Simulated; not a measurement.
# Pb (P6_3/mmc): notebook

The runs below take Pb through relaxation of cell and atoms, with PBEsol, PBE.

All numbers are computed with an electronic-structure code; they aren't measurements. Logs are shortened: lines on timing, memory, paths and dates and some standing lists are left out, and cuts for length are marked.

## (1) The crystal as given

Symmetry: P6_3/mmc, No. 194, hexagonal system. Conventional cell: a = 3.480 Å, b = 3.480 Å, c = 5.590 Å, α = 90.00°, β = 90.00°, γ = 120.00°. Pb (site symmetry -6m2) has 12 Pb at 3.44 to 3.48 Å as nearest neighbours.

This isn't the form of Pb at room conditions, which is fcc.

## (2) Relaxation of cell and atoms, PBEsol, target pressure 10 GPa, at which the enthalpy is minimised

The input, input.yaml:

```yaml
crystal:
  lattice:
    - [3.48, 0.0, 0.0]
    - [-1.74, 3.0137684052, 0.0]
    - [0.0, 0.0, 5.59]
  atoms:
    - { symbol: Pb, position: [0.6666666667, 0.3333333333, 0.75] }
    - { symbol: Pb, position: [0.3333333333, 0.6666666667, 0.25] }
hamiltonian:
  xc: pbesol
  pseudopotentials: { kind: paw }
kpoints:
  mp_grid: { grid: [9, 9, 5] }
scf:
  occupations: { method: fermi_dirac, width: 0.05 }
output:
  forces: true
  stress: true
  eigenvalues: true
relax:
  f_tol: 0.01
  max_steps: 40
  cell: { stress_tol: 0.05, p_target: 10.0 }
```

Potentials or basis: built-in PAW.

The run is started by

```sh
dft run input.yaml --threads 2 --pin off --max-ram 5632MiB --backend cpu --events-out ev --progress --plain --runs-dir out
```

Log:

```text
Warning: RAYON_NUM_THREADS=2 ignored (pool sized by the plan → 2); use --threads N
Engine: dft, aarch64-unknown-linux-gnu
Pseudopotentials: kind: paw
Pseudopotential: Pb, paw, valence charge 14, recommended cutoff 420 eV (normal), Pb.paw
Functional definition: PBEsol
  exchange = pbesol_x
  correlation = pbesol_c
Crystal: 2 atoms, lattice volume = 58.627 Å³
Basis set: ecut = 420 eV, 1117 PW (Γ), exchange–correlation on 48×48×80 points (8 copies of the dense FFT grid, shifted against one another)
Bands: 18, of which v1, the nominal top of the filled ones, is band 14 counted from 1 (13 counted from 0)
Symmetry: 24 space group operations
Space group: P63/mmc (ITA 194), of the structure as read, at distance tolerance 3.9e-5 Å
k-points: 36 of 405
Non-local potential: Pb, projectors of the file, l = 0: 2, l = 1: 2, l = 2: 2, l = 3: 2
PAW form: soft (Blöchl's): semilocal exchange-correlation on the pseudo side does not see the compensation charge
PAW frozen core: Pb, regenerated for the run's functional, and the local potential with it (the file was generated under x = pbe(κ = 0.804, μ = 0.2195149727645171), c = pbe(β = 0.06672455060314922))
PAW one-centre angular grid: Pb, 590 points (default); XC on 64 Gauss nodes
Initial density: superposition of atomic densities (neutral atoms: chi_scale 0, normalization atom), corrected by the library's trained network
Initial wavefunctions: pseudopotential atomic-orbital guess
Functional: x = pbesol(κ = 0.804, μ = 0.12345679012345678), c = pbesol(β = 0.046)
SCF iter   1: F=—  HF=-23509.840210 eV  |F-HF|=—  |Δ(HF+E_count)|=         —  Δρ=2.42e-3  dr2=3.79e-3  ethr=1.77e-3  ⟨swp⟩=6.4  Hψ=3212  notcnv=0
preconditioner: auto → Kerker (q_TF=auto, 2.412 Å⁻¹)  [metal: Δε(μ)=0.094 eV  Ē_g=16.821 eV  σ=0.050 eV  W_gap=0.38  n_scr=22 (ndim 8)  ℏωp=25.7 eV  f_vac=0.000  D(μ)=1.19/eV (n_scr^D=2)]
SCF iter   2: F=—  HF=-23509.837389 eV  |F-HF|=—  |Δ(HF+E_count)|=   2.82e-3  Δρ=1.56e-3  dr2=1.66e-3  ethr=1.35e-5  ⟨swp⟩=2.8  Hψ=1426  notcnv=0  defer=1
SCF iter   3: F=—  HF=-23509.836788 eV  |F-HF|=—  |Δ(HF+E_count)|=   6.01e-4  Δρ=6.66e-4  dr2=1.69e-4  ethr=5.94e-6  ⟨swp⟩=2.0  Hψ=1137  notcnv=0  defer=1
SCF iter   4: F=—  HF=-23509.836736 eV  |F-HF|=—  |Δ(HF+E_count)|=   5.25e-5  Δρ=1.84e-4  dr2=2.72e-5  ethr=6.02e-7  ⟨swp⟩=2.0  Hψ=1117  notcnv=0  defer=1
SCF iter   5: F=—  HF=-23509.836724 eV  |F-HF|=—  |Δ(HF+E_count)|=   1.23e-5  Δρ=8.22e-5  dr2=4.75e-6  ethr=9.71e-8  ⟨swp⟩=2.1  Hψ=1142  notcnv=0  defer=1
SCF iter   6: F=—  HF=-23509.836722 eV  |F-HF|=—  |Δ(HF+E_count)|=   1.54e-6  Δρ=2.13e-5  dr2=2.62e-7  ethr=1.70e-8  ⟨swp⟩=2.2  Hψ=1147  notcnv=0  defer=1
SCF iter   7: F=-23509.836722 eV  HF=-23509.836722 eV  |F-HF|=2.92e-9  |Δ(HF+E_count)|=   9.83e-8  Δρ=2.90e-6  dr2=4.17e-9  ethr=3.57e-10  ⟨swp⟩=6.2  Hψ=2971  notcnv=0
SCF 1 converged in 7 iterations: F = -23509.836722 eV  dr2 = 4.17e-9
relax step   1: F+E_penalty+E_count = -23509.83672191 eV  Δ(F+E_penalty+E_count) = +0.000e0 eV  max|allowed force component| = 2.082e-17 eV/Å  Δτ_max = 0.0000 Å  P = +1.058 GPa  Ω = 58.627 Å³  (7 SCF iters, dr2 threshold 1.00e-7 eV, accepted)
Crystal: 2 atoms, lattice volume = 51.582 Å³
Basis set: ecut = 420 eV, 1003 PW (Γ), exchange–correlation on 48×48×80 points (8 copies of the dense FFT grid, shifted against one another)
Initial density: handed on by an earlier stage of this run
Initial wavefunctions: those handed on with the density
iter 1 solved again at ethr=7.02e-6 eV; its pass at ethr=3.10e-3 eV (dr2=1.96e-3 eV) is discarded
SCF iter   1: F=—  HF=-23509.638604 eV  |F-HF|=—  |Δ(HF+E_count)|=         —  Δρ=2.27e-3  dr2=2.73e-3  ethr=7.02e-6  ⟨swp⟩=2.8  Hψ=4759  notcnv=0
eigensolver tolerance schedule calibrated: the retry pair's looser diagonalisation under-reported the residual by θ = 0.28 (0.11/decade); ethr = c·dr2/N_el runs at the constant in force after the calibration composes with the one it found (an armed cap, an earlier calibration), c = 8.9e-2
preconditioner: auto → none  [insulator: Δε(μ)=0.118 eV  Ē_g=17.377 eV  σ=0.050 eV  W_gap=0.53  n_scr=10 (ndim 8)  ℏωp=27.4 eV  f_vac=0.000  D(μ)=1.05/eV (n_scr^D=2)  ε∞_Penn≈3.5]
SCF iter   2: F=—  HF=-23509.637869 eV  |F-HF|=—  |Δ(HF+E_count)|=   7.36e-4  Δρ=9.14e-4  dr2=1.91e-4  ethr=7.02e-6  ⟨swp⟩=2.0  Hψ=1231  notcnv=0
SCF iter   3: F=—  HF=-23509.637998 eV  |F-HF|=—  |Δ(HF+E_count)|=   1.29e-4  Δρ=3.82e-4  dr2=3.09e-5  ethr=6.05e-7  ⟨swp⟩=1.7  Hψ=705  notcnv=0
SCF iter   4: F=-23509.638027 eV  HF=-23509.638027 eV  |F-HF|=3.42e-8  |Δ(HF+E_count)|=   2.96e-5  Δρ=1.46e-5  dr2=8.95e-8  ethr=6.33e-10  ⟨swp⟩=6.0  Hψ=3509  notcnv=0
[... 17 lines left out ...]
SCF iter   2: F=—  HF=-23509.653782 eV  |F-HF|=—  |Δ(HF+E_count)|=   1.59e-6  Δρ=1.31e-4  dr2=1.39e-5  ethr=1.07e-7  ⟨swp⟩=1.0  Hψ=648  notcnv=0
SCF iter   3: F=-23509.653777 eV  HF=-23509.653777 eV  |F-HF|=3.50e-8  |Δ(HF+E_count)|=   4.11e-6  Δρ=1.73e-5  dr2=1.61e-7  ethr=7.14e-10  ⟨swp⟩=4.8  Hψ=3600  notcnv=0
SCF 4 converged in 3 iterations: F = -23509.653777 eV  dr2 = 1.61e-7
relax step   4: F+E_penalty+E_count = -23509.65377740 eV  Δ(F+E_penalty+E_count) = -1.646e-2 eV  max|allowed force component| = 6.476e-17 eV/Å  Δτ_max = 0.0000 Å  P = +9.941 GPa  Ω = 51.669 Å³  energy of the carried Pulay correction = +9.809e-4 eV  (3 SCF iters, dr2 threshold 2.00e-7 eV, accepted)
Crystal: 2 atoms, lattice volume = 51.644 Å³
iter 1 solved again at ethr=4.33e-9 eV; its pass at ethr=3.10e-3 eV (dr2=1.21e-6 eV) is discarded
SCF iter   1: F=—  HF=-23509.652236 eV  |F-HF|=—  |Δ(HF+E_count)|=         —  Δρ=3.70e-5  dr2=9.87e-7  ethr=4.33e-9  ⟨swp⟩=3.7  Hψ=4344  notcnv=0
preconditioner: auto → Kerker (q_TF=auto, 2.464 Å⁻¹)  [metal: Δε(μ)=0.036 eV  Ē_g=17.420 eV  σ=0.050 eV  W_gap=0.17  n_scr=10 (ndim 8)  ℏωp=27.3 eV  f_vac=0.000  D(μ)=1.33/eV (n_scr^D=2)]
SCF iter   2: F=—  HF=-23509.652239 eV  |F-HF|=—  |Δ(HF+E_count)|=   3.13e-6  Δρ=2.41e-5  dr2=4.40e-7  ethr=3.52e-9  ⟨swp⟩=1.1  Hψ=650  notcnv=0
SCF iter   3: F=-23509.652239 eV  HF=-23509.652239 eV  |F-HF|=3.83e-9  |Δ(HF+E_count)|=   1.04e-7  Δρ=3.86e-6  dr2=1.09e-8  ethr=7.34e-11  ⟨swp⟩=4.0  Hψ=3039  notcnv=0
SCF 5 converged in 3 iterations: F = -23509.652239 eV  dr2 = 1.09e-8
relax step   5: F+E_penalty+E_count = -23509.65223893 eV  Δ(F+E_penalty+E_count) = +1.538e-3 eV  max|allowed force component| = 1.388e-16 eV/Å  Δτ_max = 0.0000 Å  P = +9.987 GPa  Ω = 51.644 Å³  energy of the carried Pulay correction = +9.848e-4 eV  (3 SCF iters, dr2 threshold 2.05e-8 eV, accepted)
Initial wavefunctions: pseudopotential atomic-orbital guess (no wavefunctions were taken with the density)
iter 1 solved again at ethr=2.22e-7 eV; its pass at ethr=3.10e-3 eV (dr2=6.21e-5 eV) is discarded
SCF iter   1: F=—  HF=-23509.651517 eV  |F-HF|=—  |Δ(HF+E_count)|=         —  Δρ=1.64e-4  dr2=2.54e-6  ethr=2.22e-7  ⟨swp⟩=4.0  Hψ=5325  notcnv=0
SCF iter   2: F=—  HF=-23509.651521 eV  |F-HF|=—  |Δ(HF+E_count)|=   4.05e-6  Δρ=8.52e-5  dr2=6.17e-7  ethr=9.08e-9  ⟨swp⟩=2.2  Hψ=1147  notcnv=0
SCF iter   3: F=—  HF=-23509.651521 eV  |F-HF|=—  |Δ(HF+E_count)|=   3.41e-7  Δρ=1.03e-5  dr2=1.57e-8  ethr=2.20e-9  ⟨swp⟩=2.6  Hψ=1173  notcnv=0
SCF iter   4: F=—  HF=-23509.651521 eV  |F-HF|=—  |Δ(HF+E_count)|=   3.54e-9  Δρ=5.78e-7  dr2=2.50e-10  ethr=5.60e-11  ⟨swp⟩=2.1  Hψ=832  notcnv=0
SCF iter   5: F=—  HF=-23509.651521 eV  |F-HF|=—  |Δ(HF+E_count)|=  8.37e-11  Δρ=2.81e-7  dr2=2.81e-11  ethr=1.00e-12  ⟨swp⟩=7.7  Hψ=3451  notcnv=0
SCF iter   6: F=-23509.651521 eV  HF=-23509.651521 eV  |F-HF|=7.28e-12  |Δ(HF+E_count)|=  3.64e-12  Δρ=5.25e-8  dr2=2.21e-12  ethr=1.00e-12  ⟨swp⟩=5.3  Hψ=2736  notcnv=0
SCF 6 converged in 6 iterations: F = -23509.651521 eV  dr2 = 2.21e-12
relax step   6: F+E_penalty+E_count = -23509.65152093 eV  Δ(F+E_penalty+E_count) = +7.180e-4 eV  max|allowed force component| = 1.527e-16 eV/Å  Δτ_max = 0.0000 Å  P = +9.974 GPa  Ω = 51.644 Å³  stress off target by 3.28e-2 GPa  SCF on the basis re-selected at this cell (its energy is not comparable with the rows above)  (6 SCF iters)
basis re-selected at this cell: Δ(F+E_penalty+E_count) = +7.180e-4 eV, ΔP = -0.013 GPa vs the last step (what re-selecting the basis moved, of the pressure what is left beyond the Pulay correction that the steps carried, after the strain that the cell walked since its last selection, with what the two solves' SCF thresholds leave and, on support functions, any second-order correction that the steps lacked; it is no measure of the basis error at this ecutwfc). This SCF's stress stands 3.28e-2 GPa from its target on what of the cell is left free (relax.cell.stress_tol is 5.00e-2 GPa) and its largest allowed force component is 1.53e-16 eV/Å (relax.f_tol is 1.00e-2 eV/Å): within both
SCF converged after 6 iterations
Free energy (F): -23509.651521 eV
Harris-Foulkes:  -23509.651521 eV  (|F-HF|=7.28e-12)
Internal energy: -23509.641184 eV  (E = F + TS)
E sigma→0 (E₀):  -23509.646353 eV
Entropy (-TS):   -0.010336 eV (-5.168 meV/atom)
Fermi energy:    13.179295 eV
--- Per-component energies (eV) ---
  E_band       = -10.149182
  E_kinetic    = 584.021433
  E_local      = -1817.958165  (includes V_loc(G=0)·N_el)
  E_nonlocal   = 703.536592
  E_hartree    = 730.644046
  E_xc         = -440.744820
  E_vxc        = -269.115123  (∫ρ·V_xc dr)
  E_paw        = -20511.977465  (= ΣΔE_a)
  E_vpaw       = -671.922154  (= ΣTr[D̂ρ^β])
  E_aug_tail   = 0.000096  (compensation charges beyond the density's cutoff)
  E_ewald      = -2757.287135
  E_core_change = 0.124233  (= ΣΔE_core)
  E_smearing   = -0.010336  (= −TS)
  E_closure    = -0.000000  (closes the sum)
  Σ components = -23509.651521   (vs F -23509.651521, Δ=0.00e0)
--- Forces (eV/Å), atoms counted from 1 ---
  atom   1  Pb     0.00000000     0.00000000     0.00000000
  atom   2  Pb    -0.00000000    -0.00000000    -0.00000000
  max |Σ_I F_I| component: 9.25e-18 eV/Å
--- Stress (GPa, compression-positive) ---
        9.967166       0.000000      -0.000000
        0.000000       9.967166      -0.000000
       -0.000000      -0.000000       9.989136
  P = ⅓ Tr σ = 9.9745 GPa (99.745 kbar)
--- Band table (eV; the first three rows and the last of 36) ---
  k-point 0: bands = ["-3.9161", "-3.8525", "-3.8118", "-3.8118", "-3.7803", "-3.7803", "-3.6283", "-3.6283", "-3.4069", "-3.4069", "0.3852", "4.6748", "8.1915", "20.3897", "20.3897", "21.2651", "22.4117", "22.4117"]
  k-point 1: bands = ["-3.9064", "-3.8539", "-3.8201", "-3.8201", "-3.7902", "-3.7902", "-3.5957", "-3.5957", "-3.4211", "-3.4211", "0.6007", "3.7232", "9.5839", "18.9446", "20.5558", "20.5558", "22.1988", "22.1988"]
  k-point 2: bands = ["-3.8837", "-3.8631", "-3.8243", "-3.8243", "-3.8109", "-3.8109", "-3.5283", "-3.5283", "-3.4636", "-3.4636", "1.2523", "2.3305", "12.2886", "15.5041", "21.0183", "21.0183", "21.6487", "21.6487"]
  k-point 35: bands = ["-3.8545", "-3.8545", "-3.7776", "-3.6564", "-3.6318", "-3.6318", "-3.6027", "-3.5990", "-3.3998", "-3.3998", "6.5574", "6.5574", "10.6040", "10.6040", "10.9968", "12.0210", "18.2039", "18.2039"]
--- Relaxed structure (5 steps of the walk, 5 accepted, 1 SCFs on fresh bases) ---
  F+E_penalty+E_count = -23509.65152093 eV   max|allowed force component| = 1.527e-16 eV/Å   (the final SCF, on the basis selected at the relaxed cell)
  cell:  # Å, volume = 51.6436 Å³
    - [3.2755277616455483, -5.524403399986347e-33, 4.151442397385438e-18]
    - [-1.6377638808227741, 2.8366902523862243, -2.0757211986927187e-18]
    - [6.668552586571396e-18, 7.390163553306665e-34, 5.558058330652939]
  atoms:
    - { symbol: Pb, position: [0.6666666666666666, 0.3333333333333333, 0.7499999999999999] }
    - { symbol: Pb, position: [0.3333333333333333, 0.6666666666666666, 0.25] }
```

Wall time 5.8 s (2 threads of Arm Neoverse V2, shared host); peak memory 0.34 GiB.

Results:

| Property | Result |
| --- | --- |
| Free energy | -23509.6515 eV |
| Relaxed volume | 25.82 Å³/atom |
| Relaxed cell | a = 3.276 Å, b = 3.276 Å, c = 5.558 Å, α = 90.00°, β = 90.00°, γ = 120.00° |
| Space group after relaxing (to 0.05 Å) | P6_3/mmc (No. 194) |
| Energy change on relaxing (the enthalpy is what falls) | +92.6 meV/atom |
| Ionic steps | 6 |
| Pressure after relaxing | 10.0 GPa |
| Band gap on the k mesh | none (metal or under the smearing width) |

Step by step:
```tsv
step	energy change (eV)	largest force (eV/Å)	volume (Å³)
1	0.0000	0.0000	58.63
2	0.1987	0.0000	51.58
3	0.1994	0.0000	51.42
4	0.1829	0.0000	51.67
5	0.1845	0.0000	51.64
6	0.1852	0.0000	51.64
```

Final structure:
```
Pb
1.0
     3.27553    0.00000    0.00000
    -1.63776    2.83669    0.00000
     0.00000    0.00000    5.55806
Pb
2
Direct
  0.66667 0.33333 0.75000
  0.33333 0.66667 0.25000
```

Levels at points of the mesh, in eV from the Fermi level:
| k point | band 11 | band 12 | band 13 | band 14 | band 15 | band 16 | band 17 | band 18 |
| --- | --- | --- | --- | --- | --- | --- | --- | --- |
| (0.00, 0.00, 0.00) | -12.79 | -8.50 | -4.99 | 7.21 | 7.21 | 8.09 | 9.23 | 9.23 |

Caveat: the plane-wave basis is chosen anew once the cell has moved, so the energies of steps on either side of that aren't comparable; the PAW data sets come from PBE, with cores solved anew for the run's functional, which leaves a small shift of forces and pressure. Spin-orbit coupling is left out, which matters for the levels of Pb.

(Part 1 of 3 ends here.)
